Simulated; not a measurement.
Crystal: Ag2O.

```xyz
3
Lattice="3.2155 0.0000 0.0000 -1.6077 2.7847 0.0000 0.0000 0.0000 4.9885" Properties=species:S:1:pos:R:3 pbc="T T T"
Ag    0.0000    1.8565    3.5549
Ag    1.6077    0.9282    1.4336
O     0.0000    0.0000    0.0000
```

The cell comes from a database or a generator and needn't be the stable form of this composition.

```yaml
Program: an electronic-structure code
Task: single point
Functional: PBE
Potentials_or_basis: all-electron LAPW, scalar-relativistic
Cutoff: 306 eV (chosen from the basis error)
Basis_error_allowed: 0.001 eV/atom
k_mesh: 10 × 10 × 6
Occupations: fermi-dirac, width 0.05 eV
Spin: no spin polarisation
```

On this cell: pressure -1.1 GPa; largest force 0.041 eV/Å; band gap on the k mesh none (metal or under the smearing width).

The same run follows on a disturbed copy (atoms moved at random, drawn with an rms of 0.05 Å):

```
Ag O
1.0
     3.21547    0.00000    0.00000
    -1.60773    2.78468    0.00000
     0.00000    0.00000    4.98855
Ag O
2 1
Direct
  0.33055 0.64657 0.70309
  0.67308 0.33712 0.28925
  0.99520 0.99212 0.01024
```

**Question.** What changes?

**Answer.** The energy (extrapolated to zero smearing) moves by +8.3 meV/atom; pressure -1.3 GPa; largest force 0.514 eV/Å; band gap on the k mesh none (metal or under the smearing width).

Forces on the atoms (eV/Å):
```
Ag  -0.032  0.170  0.484
Ag   0.006 -0.194 -0.209
O    0.026  0.024 -0.275
```

Stress tensor (GPa, compression positive):
```
-1.05 -0.08 -0.12
-0.08 -1.58  0.31
-0.12  0.31 -1.25
```

Of two timed runs behind this (PBE single point; inputs of 3 atoms), the shorter took 20 s of wall time and the longer 2.8 min, on 2 threads of Arm Neoverse V1. Launch command: `dft run input.yaml --threads 2 --pin off --max-ram 6144MiB --backend cpu --events-out ev --progress --plain --runs-dir out`. The hosts were shared, and the program was a development build.
